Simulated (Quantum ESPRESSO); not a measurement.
**NaYS2 under changes of volume**

One of the cells (22.488 Å³/atom); the others are scaled copies at fixed shape and fractional positions:

```
Y S Na
1.0
     1.98020    1.14327    6.62233
    -1.98020    1.14327    6.62233
     0.00000   -2.28654    6.62233
Y S Na
1 2 1
Direct
  0.50000 0.50000 0.50000
  0.75740 0.75740 0.75740
  0.24260 0.24260 0.24260
  0.00000 0.00000 0.00000
```

| Quantity | Value |
| --- | --- |
| Program | Quantum ESPRESSO 7.5 |
| Functional | PBEsol |
| Potentials or basis | GBRV 1.5 PBEsol |
| Cutoff | 612 eV |
| Density cutoff | 4898 eV |
| k mesh | 8 × 8 × 8 |
| Occupations | fermi-dirac, width 0.05 eV |
| Spin | no spin polarisation |

```csv
volume (Å³/atom),energy over the lowest point (meV/atom),pressure (GPa),gap on the mesh (eV)
21.139,?,?,?
21.589,2.38,1.5,2.11
22.039,0.00,0.1,2.14
22.488,1.43,-1.2,2.17
22.938,6.29,-2.3,2.20
23.388,14.25,-3.4,2.22
23.838,24.99,-4.3,2.24
```

Task: What does the run at 21.139 Å³/atom give?

Result: Energy over the lowest point 8.99 meV/atom; pressure 3.1 GPa; gap on the mesh 2.08 eV.

Worked out: A Birch-Murnaghan fit of order 3 (a polynomial in V^(-2/3)) to the other rows has its minimum at 22.09 Å³/atom with B0 = V·E''(V) = 66 GPa and B' = 4.2 at fixed shape and positions, which overstates the stiffness. It gives 9.00 meV/atom at 21.139 Å³/atom, against the run's 8.99, and -dE/dV = 3.2 GPa, against 3.1. A straight line through the other rows of the gap, of slope 1.33 eV per unit of ln V, extrapolates to 2.09 eV, against the run's 2.08.

Energies are extrapolated to zero smearing.

A mesh can miss the band edges. Spin-orbit coupling on Y is left out.

Time and hardware: 7 timed runs behind this (PBEsol single point; inputs of 4 atoms) needed 69 to 81 s of wall time each (median 72 s), on 2 MPI ranks of Intel Xeon 6975P-C (Granite Rapids). Launch command: `OMP_NUM_THREADS=1 mpirun -n 2 pw.x -nk 2 -in pw.in > pw.out`. The hosts were shared with other jobs.
